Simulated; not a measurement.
Crystal: EuFe2As2.

```
Eu As Fe
1.0
     0.00000    2.77730    6.02950
     2.74915    0.00000    6.02950
     2.74915    2.77730    0.00000
Eu As Fe
1 2 2
Direct
  0.00000 0.00000 0.00000
  0.63680 0.63680 0.36320
  0.36320 0.36320 0.63680
  0.25000 0.25000 0.25000
  0.75000 0.75000 0.75000
```

```yaml
Program: an electronic-structure code
Task: relaxation of cell and atoms
Functional: PBEsol
Dispersion: D4
Potentials_or_basis: built-in PAW
Cutoff: "420 eV (not typed: the program's choice for these potentials)"
k_mesh: 7 × 7 × 7
Occupations: fermi-dirac, width 0.05 eV
Spin: collinear spin, ferromagnetic start
Starting_moments: "[7.0, 0.0, 0.0, 3.0, 3.0] μB"
```

At the start: volume 18.41 Å³/atom.

How do energy, volume and symmetry change on relaxing?

It ends after 8 steps and the volume is 15.65 Å³/atom (-15.0 %); space group I4/mmm (No. 139, to 0.05 Å); moment 6.76 μB per cell.

The path:
| step | energy change (eV) | largest force (eV/Å) | volume (Å³) |
| --- | --- | --- | --- |
| 1 | 0.0000 | 1.0344 | 92.07 |
| 2 | -0.4552 | 0.9045 | 81.62 |
| 3 | -0.5600 | 0.1669 | 79.88 |
| 4 | -0.6486 | 0.6004 | 78.63 |
| 5 | -0.6948 | 0.5188 | 77.99 |
| 6 | -0.7103 | 0.0818 | 78.27 |
| 7 | -0.7108 | 0.0002 | 78.23 |
| 8 | -0.7070 | 0.0001 | 78.23 |

Final structure:
```yaml
crystal:
  lattice:
    - [0.00000, 2.76780, 5.10590]
    - [2.76798, 0.00000, 5.10590]
    - [2.76798, 2.76780, 0.00000]
  atoms:
    - { symbol: Eu, position: [0.00000, 0.00000, 0.00000] }
    - { symbol: As, position: [0.63633, 0.63633, 0.36367] }
    - { symbol: As, position: [0.36367, 0.36367, 0.63633] }
    - { symbol: Fe, position: [0.25000, 0.25000, 0.25000] }
    - { symbol: Fe, position: [0.75000, 0.75000, 0.75000] }
```

Caveat: the volume moved by over 15 %; the plane-wave basis is chosen anew once the cell has moved, so the energies of steps on either side of that aren't comparable; the volume moved by -15 % from the deposited cell, more than functionals usually miss; without U or exact exchange the f levels are misplaced, which can shift volumes; only a ferromagnetic start was run, and an antiferromagnetic order may lie lower in energy; the PAW data sets come from PBE, with cores solved anew for the run's functional, which leaves a small shift of forces and pressure.

Run time: the PBEsol+D4 cell relaxation behind this (5 atoms in its input) took 2 min on 2 threads of Intel Xeon 6975P-C (Granite Rapids), with a peak memory of 1 GiB. Command: `dft run input.yaml --threads 2 --pin off --max-ram 5632MiB --backend cpu --events-out ev --progress --plain --runs-dir out`. The host was shared, so the time is rough. The program was a development build.
